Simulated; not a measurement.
MnS:

```xyz
2
Lattice="0.0000 2.4735 2.4735 2.4735 0.0000 2.4735 2.4735 2.4735 0.0000" Properties=species:S:1:pos:R:3 pbc="T T T"
Mn    0.0000    0.0000    0.0000
S     3.7102    3.7102    3.7102
```

The cell is a database's computed one.

Base run:

- Program: an electronic-structure code
- Functional: r2SCAN
- Potentials or basis: built-in PAW
- Cutoff: 500 eV (not typed: the program's choice for these potentials)
- k mesh: 9 × 9 × 9
- Occupations: fermi-dirac, width 0.05 eV
- Spin: collinear spin, ferromagnetic start
- Starting moments: [4.0, 0.0] μB
- Hubbard terms: Mn d U = 4 eV

Its results: band gap on the k mesh none (metal or under the smearing width); pressure 64.9 GPa; net moment 4.87 μB per cell; site moments Mn +3.96; S +0.11 μB.

Task: The run is repeated on the same cell with these changes: hubbard terms from Mn d U = 4 eV to none; hubbard projectors from ortho-atomic (the default) to none. What comes out?

Result: Band gap on the k mesh none (metal or under the smearing width); pressure 33.4 GPa; net moment 3.69 μB per cell; site moments Mn +3.14; S +0.03 μB.

Caveats: the magnetic or orbital state may not be the lowest; the pressure on the cell as given is tens of GPa; a cell with one magnetic atom can't hold antiferromagnetic order, which such compounds often take; the PAW data sets come from PBE, with cores solved anew for the run's functional, which leaves a small shift of forces and pressure; semilocal functionals often make such compounds metallic where correlation or magnetic order opens a gap, which also shifts bond lengths (some runs).

Wall time of the runs with 2 atoms in the input: r2SCAN band structure, 6 s; r2SCAN+U band structure, 6.8 s. They ran on 2 threads of AMD EPYC 9R45 (Zen 5). Launch command: `dft run input.yaml --threads 2 --pin off --max-ram 5632MiB --backend cpu --events-out ev --progress --plain --runs-dir out`. The times give a sense of scale, and aren't a controlled comparison. The hosts were shared with other jobs. The program was a development build.
